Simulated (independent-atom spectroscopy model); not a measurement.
Photoelectron survey of EuP

Material: EuP, density 5.869 g/cm³ (from a DFT-relaxed cell). Peak areas are calculated for a homogeneous solid (computed cross sections, dipole angular factors, TPP-2M paths, tabulated binding energies of the elements, no chemical shifts). The TPP-2M gap parameter is set to 0, which shortens the paths if the solid is an insulator. The tabulated P 2p energy lies about 5 eV above that of elemental phosphorus, near the values of phosphates. Listed are full shells bound by more than 14 eV, with kinetic energy above 150 eV and area above 1 % of the strongest (a doublet is listed only if both partners pass the cuts on binding and kinetic energy, and then whole if its stronger partner passes 1 %); Auger lines and the 2s levels of N, O and F are left out, and shallow levels are bands in real solids.

Input settings:

```yaml
task: "xps"
elements: ["Eu", "P"]
counts: [1, 1]
density: 5.869   # g/cm^3
photon_energy: 1486.7   # eV
source_analyser_angle: 54.7   # deg
valence_electrons: 13
tpp_gap_parameter: 0.0   # eV
```

Conditions: photon energy 1486.7 eV, 54.7° between source and analyser.

Peaks as binding energy (eV) (assignment, relative intensity): 22.0 (Eu 5p, 5.0), 32.0 (Eu 5s, 1.7), 127.7 (Eu 4d5/2, 34.9), 133.0 (Eu 4d3/2, 24.2), 135.3 (P 2p3/2, 4.8), 136.2 (P 2p1/2, 2.5), 189.3 (P 2s, 7.0), 257.0 (Eu 4p3/2, 21.2), 284.0 (Eu 4p1/2, 9.7), 360.0 (Eu 4s, 7.9), 1127.5 (Eu 3d5/2, 100.0), 1158.6 (Eu 3d3/2, 65.5).

Question: How do the shares of the listed intensity compare with the atomic fractions?

Answer: Eu: 95.0 % of the intensity, 50.0 % of the atoms; P: 5.0 % of the intensity, 50.0 % of the atoms. Subshell cross sections and mean free paths differ from peak to peak.
